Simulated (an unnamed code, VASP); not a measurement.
## MgAu in two plane-wave programs

Aim: how closely do two programs agree when they are given the same cell, functional and k mesh? The cell is taken from a series of runs on this material, whose earlier steps may have relaxed, scaled, displaced or heated it; both programs get it as it stands.

Method: plane waves, with VASP 6.6.1 beside it; LDA, spin-orbit coupling, in the unnamed code.

## 1. Starting point

Symmetry: Pm-3m, No. 221, cubic system. Conventional cell: a = 3.259 Å, b = 3.259 Å, c = 3.259 Å, α = 90.00°, β = 90.00°, γ = 90.00°. Nearest to Mg lie 8 Au at 2.82 Å. Au has 8 Mg at 2.82 Å nearest. Farther neighbours are not listed.

## 2. The unnamed code: relaxation of cell and atoms, LDA, spin-orbit coupling

The unnamed code runs on its fully relativistic PAW (standard-fr) files.

The relaxed volume is the usual yardstick between codes: in a stiff, nearly cubic crystal its relative difference is about their pressure difference at one cell divided by the bulk modulus.

The input, input.yaml:

```yaml
crystal:
  lattice:
    - [3.259, 0.0, 0.0]
    - [0.0, 3.259, 0.0]
    - [0.0, 0.0, 3.259]
  atoms:
    - { symbol: Mg, position: [0.5, 0.5, 0.5] }
    - { symbol: Au, position: [0.0, 0.0, 0.0] }
kpoints:
  mp_grid: { grid: [12, 12, 12] }
hamiltonian:
  xc: lda
  pseudopotentials: { kind: paw_fr }
scf:
  occupations: { method: gaussian, width: 0.1 }
output:
  forces: true
  stress: true
  eigenvalues: true
magnetization:
  noncollinear: true
  spin_orbit: true
relax:
  adjacent_minimum: "off"
  f_tol: 0.005
  max_steps: 60
  cell: { stress_tol: 0.03 }
```

Started as:

```bash
dft run input.yaml --threads 4 --pin off --max-ram 8192MiB --backend cpu --events-out ev --progress --plain --runs-dir out
```

Numbers of over 12 decimals in the logs are rounded to 6 here.

The log of the run:

```text
Engine: dft, aarch64-unknown-linux-gnu
Pseudopotentials: kind: paw_fr
Pseudopotential: Mg, paw_fr, valence charge 10, recommended cutoff 420 eV (normal), Mg.paw#standard-fr
Pseudopotential: Au, paw_fr, valence charge 19, recommended cutoff 420 eV (normal), Au.paw#standard-fr
Functional definition: SPW92
  exchange = slater_x
  correlation = pw_c
non-collinear run that drives no moment, with spin-orbit: no starting moment large enough to seed its density (crystal.atoms[].spin), no starting occupations that ask for one, no magnetisation constraint and no magnetic field, so the semilocal B_xc is pinned to zero
Crystal: 2 atoms, lattice volume = 34.614 Å³
Basis set: ecut = 420 eV, 691 PW (Γ)
Bands: 38, of which v1, the nominal top of the filled ones, is band 29 counted from 1 (28 counted from 0)
Symmetry: 48 space group operations + 48 with time reversal
Magnetic group: BNS 221.93 (UNI 1595), of the structure as read, at distance tolerance 3.3e-5 Å
k-points: 84 of 1728
Projection manifold: j_resolved (fully-relativistic pseudo-atomic orbitals)
Non-local potential: Mg, projectors of the file, l = 0: 3, l = 1: 4, l = 2: 2
Non-local potential: Au, projectors of the file, l = 0: 3, l = 1: 4, l = 2: 4, l = 3: 2
PAW form: soft (Blöchl's): semilocal exchange-correlation on the pseudo side does not see the compensation charge
PAW frozen core: Mg, regenerated for the run's functional, and the local potential with it (the file was generated under x = pbe(κ = 0.804, μ = 0.219515), c = pbe(β = 0.066725))
PAW frozen core: Au, regenerated for the run's functional, and the local potential with it (the file was generated under x = pbe(κ = 0.804, μ = 0.219515), c = pbe(β = 0.066725))
PAW one-centre angular grid: Mg, 110 points (default); XC on 64 Gauss nodes
PAW one-centre angular grid: Au, 590 points (default); XC on 64 Gauss nodes
Initial density: superposition of atomic densities (chi_scale 0.1, normalization cell, long waves kept (reshape's long-wave potential 0.00 eV rms))
Initial wavefunctions: pseudopotential atomic-orbital guess
Functional: x = slater, c = lda
SCF iter   1: F=—  HF=-14807.293740 eV  |F-HF|=—  |Δ(HF+E_count)|=         —  Δρ=1.64e-1  dr2=1.38e1  dr2_m=0.00e0 (ungated)  ethr=3.10e-3  |M|=0.00e0 ∫|m|=0.00e0 μB  |m|>n=0.0e0 m-floor=0.0e0 τ_xc=0.0e0  β_m=0.30  ⟨swp⟩=8.0  Hψ=7897  notcnv=0  defer=14
preconditioner: auto → none  [metal: Δε(μ)=0.101 eV  Ē_g=9.173 eV  σ=0.100 eV  W_gap=0.45  n_scr=6 (ndim 8)  ℏωp=22.8 eV  f_vac=0.000  D(μ)=0.64/eV (n_scr^D=0)  sad-step TF]
SCF iter   2: F=—  HF=-14804.938786 eV  |F-HF|=—  |Δ(HF+E_count)|=    2.35e0  Δρ=8.66e-2  dr2=3.99e0  dr2_m=0.00e0 (ungated)  ethr=3.10e-3  |M|=0.00e0 ∫|m|=0.00e0 μB  |m|>n=0.0e0 m-floor=0.0e0 τ_xc=0.0e0  β_m=0.45  ⟨swp⟩=2.6  Hψ=3112  notcnv=0  defer=284
SCF iter   3: F=—  HF=-14803.867640 eV  |F-HF|=—  |Δ(HF+E_count)|=    1.07e0  Δρ=1.65e-2  dr2=6.64e-2  dr2_m=0.00e0 (ungated)  ethr=3.10e-3  |M|=0.00e0 ∫|m|=0.00e0 μB  |m|>n=0.0e0 m-floor=0.0e0 τ_xc=0.0e0  β_m=0.68  ⟨swp⟩=3.7  Hψ=2980  notcnv=0  defer=284
SCF iter   4: F=—  HF=-14803.875999 eV  |F-HF|=—  |Δ(HF+E_count)|=   8.36e-3  Δρ=7.18e-3  dr2=3.07e-2  dr2_m=0.00e0 (ungated)  ethr=2.29e-4  |M|=0.00e0 ∫|m|=0.00e0 μB  |m|>n=0.0e0 m-floor=0.0e0 τ_xc=0.0e0  β_m=0.63  ⟨swp⟩=2.1  Hψ=3345  notcnv=0  defer=300
SCF iter   5: F=—  HF=-14803.868070 eV  |F-HF|=—  |Δ(HF+E_count)|=   7.93e-3  Δρ=1.82e-3  dr2=2.05e-3  dr2_m=0.00e0 (ungated)  ethr=1.06e-4  |M|=0.00e0 ∫|m|=0.00e0 μB  |m|>n=0.0e0 m-floor=0.0e0 τ_xc=0.0e0  β_m=0.81  ⟨swp⟩=2.0  Hψ=1798  notcnv=0  defer=300
SCF iter   6: F=—  HF=-14803.867718 eV  |F-HF|=—  |Δ(HF+E_count)|=   3.51e-4  Δρ=3.26e-4  dr2=5.86e-5  dr2_m=0.00e0 (ungated)  ethr=7.08e-6  |M|=0.00e0 ∫|m|=0.00e0 μB  |m|>n=0.0e0 m-floor=0.0e0 τ_xc=0.0e0  β_m=0.75  ⟨swp⟩=2.0  Hψ=1985  notcnv=0  defer=300
SCF iter   7: F=—  HF=-14803.867697 eV  |F-HF|=—  |Δ(HF+E_count)|=   2.10e-5  Δρ=7.17e-5  dr2=2.81e-6  dr2_m=0.00e0 (ungated)  ethr=2.02e-7  |M|=0.00e0 ∫|m|=0.00e0 μB  |m|>n=0.0e0 m-floor=0.0e0 τ_xc=0.0e0  β_m=0.87  ⟨swp⟩=2.0  Hψ=1959  notcnv=0  defer=300
SCF iter   8: F=-14803.867696 eV  HF=-14803.867696 eV  |F-HF|=1.04e-8  |Δ(HF+E_count)|=   8.09e-7  Δρ=5.93e-6  dr2=1.28e-8  dr2_m=0.00e0 (ungated)  ethr=3.45e-10  |M|=0.00e0 ∫|m|=0.00e0 μB  |m|>n=0.0e0 m-floor=0.0e0 τ_xc=0.0e0  ⟨swp⟩=9.6  Hψ=7900  notcnv=0
SCF 1 converged in 8 iterations: F = -14803.867696 eV  dr2 = 1.28e-8
  greatest PAW one-centre occupation: 1.002 electrons in one spin orbital (limit 2), on the Au atom at site 1 (counted from 0), in its partial waves of l = 0
relax step   1: F+E_penalty+E_count = -14803.86769643 eV  Δ(F+E_penalty+E_count) = +0.000e0 eV  max|allowed force component| = 6.285e-29 eV/Å  Δτ_max = 0.0000 Å  P = -4.226 GPa  Ω = 34.614 Å³  (8 SCF iters, dr2 threshold 1.00e-7 eV, accepted)
[...]
relax step   4: F+E_penalty+E_count = -14803.88898295 eV  Δ(F+E_penalty+E_count) = -1.050e-4 eV  max|allowed force component| = 8.415e-30 eV/Å  Δτ_max = 0.0000 Å  P = -0.019 GPa  Ω = 33.092 Å³  energy of the carried Pulay correction = +2.158e-4 eV  (4 SCF iters, dr2 threshold 2.00e-7 eV, accepted)
[...]
relax step   5: F+E_penalty+E_count = -14803.88874694 eV  Δ(F+E_penalty+E_count) = +2.360e-4 eV  max|allowed force component| = 1.367e-29 eV/Å  Δτ_max = 0.0000 Å  P = -0.016 GPa  Ω = 33.092 Å³  stress off target by 1.58e-2 GPa  SCF on the basis re-selected at this cell (its energy is not comparable with the rows above)  (8 SCF iters)
basis re-selected at this cell: Δ(F+E_penalty+E_count) = +2.360e-4 eV, ΔP = +0.004 GPa vs the last step (what re-selecting the basis moved, of the pressure what is left beyond the Pulay correction that the steps carried, after the strain that the cell walked since its last selection, with what the two solves' SCF thresholds leave and, on support functions, any second-order correction that the steps lacked; it is no m [...]
SCF converged after 8 iterations
Magnetization: |M| = 0.0000 μB,  M = (+0.0000, +0.0000, +0.0000) μB
Absolute magnetization: 0.0000 μB (∫|m|)
  site 0: m = (+0.0000, +0.0000, +0.0000) μB, |m| = 0.0000 μB  (R = 1.15 Å)
  site 1: m = (+0.0000, +0.0000, +0.0000) μB, |m| = 0.0000 μB  (R = 1.15 Å)
Free energy (F): -14803.888747 eV
Harris-Foulkes:  -14803.888747 eV  (|F-HF|=0.00e0)
Internal energy: -14803.885502 eV  (E = F + TS)
E sigma→0 (E₀):  -14803.887124 eV
Entropy (-TS):   -0.003245 eV (-1.623 meV/atom)
Fermi energy:    14.787465 eV
--- Per-component energies (eV) ---
  E_band       = -600.178550
  E_kinetic    = 683.665466
  E_local      = -3368.781645  (includes V_loc(G=0)·N_el)
  E_nonlocal   = 161.498706
  E_hartree    = 1313.668463
  E_xc         = -257.975678
  E_vxc        = -315.673122  (∫ρ·V_xc dr)
  E_paw        = -9719.960099  (= ΣΔE_a)
  E_vpaw       = -388.226080  (= ΣTr[D̂ρ^β])
  E_aug_tail   = 0.001194  (compensation charges beyond the density's cutoff)
  E_ewald      = -3616.684250
  E_core_change = 0.682340  (= ΣΔE_core)
  E_smearing   = -0.003245  (= −TS)
  E_closure    = 0.000000  (closes the sum)
  Σ components = -14803.888747   (vs F -14803.888747, Δ=0.00e0)
--- Forces (eV/Å), atoms counted from 1 ---
  atom   1  Mg    -0.00000000     0.00000000     0.00000000
  atom   2  Au    -0.00000000     0.00000000    -0.00000000
  max |Σ_I F_I| component: 3.58e-29 eV/Å
--- Stress (GPa, compression-positive) ---
       -0.015764      -0.000000      -0.000000
       -0.000000      -0.015764      -0.000000
       -0.000000      -0.000000      -0.015764
  P = ⅓ Tr σ = -0.0158 GPa (-0.158 kbar)
--- Band table (eV; the first three rows and the last of 84) ---
  k-point 0: bands = [... 25 lower, 10.6679, 11.4149, 11.4149, 19.5040, 19.5040, 20.7143, 20.7143, 20.7143, ... 5 higher]
  k-point 1: bands = [... 25 lower, 10.6579, 11.3758, 11.3758, 19.1195, 19.1195, 20.3210, 20.3210, 20.8761, ... 5 higher]
  k-point 2: bands = [... 25 lower, 10.6204, 11.2871, 11.2871, 17.6339, 17.6339, 20.5455, 20.5455, 21.3343, ... 5 higher]
  k-point 83: bands = [... 25 lower, 11.7103, 15.6902, 15.6902, 17.2840, 17.2840, 17.2840, 17.2840, 17.6302, ... 5 higher]
--- Relaxed structure (4 steps of the walk, 4 accepted, 1 SCFs on fresh bases) ---
  F+E_penalty+E_count = -14803.88874694 eV   max|allowed force component| = 1.367e-29 eV/Å   (the final SCF, on the basis selected at the relaxed cell)
  cell:  # Å, volume = 33.0917 Å³
    - [3.210501, 0, 0]
    - [0, 3.210501, 0.0]
    - [0, 0.0, 3.210501]
  atoms:
    - { symbol: Mg, position: [0.500000, 0.500000, 0.500000] }
    - { symbol: Au, position: [0, 0, 0] }
```

The job ended after 25 s (4 threads of Arm Neoverse V1, shared host; peak memory 0.55 GiB).

[end of part 1 of 2]

[Lines on the potential files, build, host, timing and source positions are cut from VASP's logs without a mark.]

[Logs are printed without paths, hosts, clocks, repeated set-up lines and the standing remarks that a program may print on its own settings, such as how far it seeks lower states.]

[Hosts, paths, dates, database ids (printed as entryN), source tags and the programs' standing remarks are cut or masked in the printed files.]

[VASP runs that did not converge can be left out without a line of their own.]
